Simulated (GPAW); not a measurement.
The equilibrium volume of CaNi2, sorted by core time

**What was measured.** The equilibrium volume of CaNi2 (Fd-3m) is reported as 15.26 Å³/atom (arxiv:1204.6355). The runs below try to reproduce it.

Space group Fd-3m:1 (No. 227). a = 7.125 Å, b = 7.125 Å, c = 7.125 Å, α = 90.00°, β = 90.00°, γ = 90.00°
```
atom  site  symmetry       x       y       z
  Ni   16d      .-3m  0.3750  0.8750  0.1250
  Ca    8a      -43m  0.2500  0.2500  0.2500
```

| rung | level | program and potentials | cutoff (eV) | k mesh | smearing | core time | chip | equilibrium volume (Å³/atom) | miss | notes |
| --- | --- | --- | --- | --- | --- | --- | --- | --- | --- | --- |
| GGA + dispersion | BLYP+D4 | GPAW, PAW data sets generated for this functional | 600 | 4 × 4 × 4 | fermi-dirac 0.05 | 4.4 min | AMD EPYC 9R45 Zen 5 | 15.25 | -0.1 % | coarse mesh; moment up to 0.00 μB a cell |
| GGA + dispersion | BLYP+D3(zero damping) | GPAW, PAW data sets generated for this functional | 600 | 4 × 4 × 4 | fermi-dirac 0.05 | 8.4 min | Intel Xeon Skylake/Cascade Lake | 14.58 | -4.5 % | coarse mesh; moment up to 0.00 μB a cell |
| GGA + dispersion | PBEsol+D4 | GPAW, PAW data sets generated for this functional | 600 | 4 × 4 × 4 | fermi-dirac 0.05 | 10 min | Intel Xeon Platinum 8488C Sapphire Rapids | 14.57 | -4.5 % | coarse mesh; moment up to 0.00 μB a cell |
| GGA + dispersion | PBEsol+D3(zero damping) | GPAW, PAW data sets generated for this functional | 600 | 4 × 4 × 4 | fermi-dirac 0.05 | 12 min | Arm Neoverse V2 | 14.23 | -6.7 % | coarse mesh; moment up to 0.00 μB a cell |
| GGA + dispersion | BLYP+D3(BJ) | GPAW, PAW data sets generated for this functional | 600 | 4 × 4 × 4 | fermi-dirac 0.05 | 13 min | Arm Neoverse V1 | 14.52 | -4.8 % | coarse mesh; moment up to 0.00 μB a cell |

Times are single runs on shared hosts and different chips, so they are rough; meshes, cutoffs and the tasks' sizes weigh on the time. Task: equation of state. All rows: collinear spin, ferromagnetic start. Smearing widths are in eV. For a metal such meshes aren't converged. Meshes are those of the run's cell of 6 atoms unless a note names another. The cell shown, of 15.07 Å³ an atom, is the runs' start and not the measured value. Misses use the values as printed. Runs on faulty files, with rough fits or with known faults for this quantity aren't shown. PBE isn't shown for this crystal. No row holds spin-orbit coupling.

By rung: GGA + dispersion on coarse meshes 14.23 to 15.25 (Å³/atom). Measured: 15.26 Å³/atom (arxiv:1204.6355). Closest is BLYP+D4 (-0.1 %). The runs are for a static lattice, while measurements hold temperature and zero-point motion.
